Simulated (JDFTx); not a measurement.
The system is TiS2.

```xyz
3
Lattice="3.4120 0.0000 0.0000 -1.7060 2.9549 0.0000 0.0000 0.0000 5.6950" Properties=species:S:1:pos:R:3 pbc="T T T"
Ti    0.0000    0.0000    0.0000
S     1.7060    0.9850    4.2713
S     0.0000    1.9699    1.4238
```

Base run:

```yaml
Program: JDFTx 1.7.0 (patched build)
Functional: PBE
Potentials_or_basis: PseudoDojo-SR-PBE-0.5-standard with smoothed tails
Cutoff: 1143 eV
Density_cutoff: 9143 eV
k_mesh: 9 × 9 × 5
Occupations: gaussian, width 0.011 eV
Spin: no spin polarisation
```

Its results: band gap on the k mesh none (metal or under the smearing width); pressure 0.4 GPa; largest force 0.131 eV/Å.

The run is repeated on the same cell with these changes: functional from PBE to RPBE; occupations from gaussian, width 0.011 eV to gaussian, width 0.05 eV. What comes out?

Band gap on the k mesh none (metal or under the smearing width); pressure 2.9 GPa; largest force 0.107 eV/Å.

Caveats: the empty levels aren't tightly converged (some runs); the potentials were made for another functional, which shifts forces and pressure (some runs).

Wall-clock times with 3 atoms in the input: RPBE single point, 4.8 min; PBE single point, 6.4 min. They ran on one thread of Arm Neoverse V2. Launch command: `jdftx -c 1 -i TiS2.in -o TiS2.out`. Each time covers all that its run computed. The hosts were shared, so the times are rough.
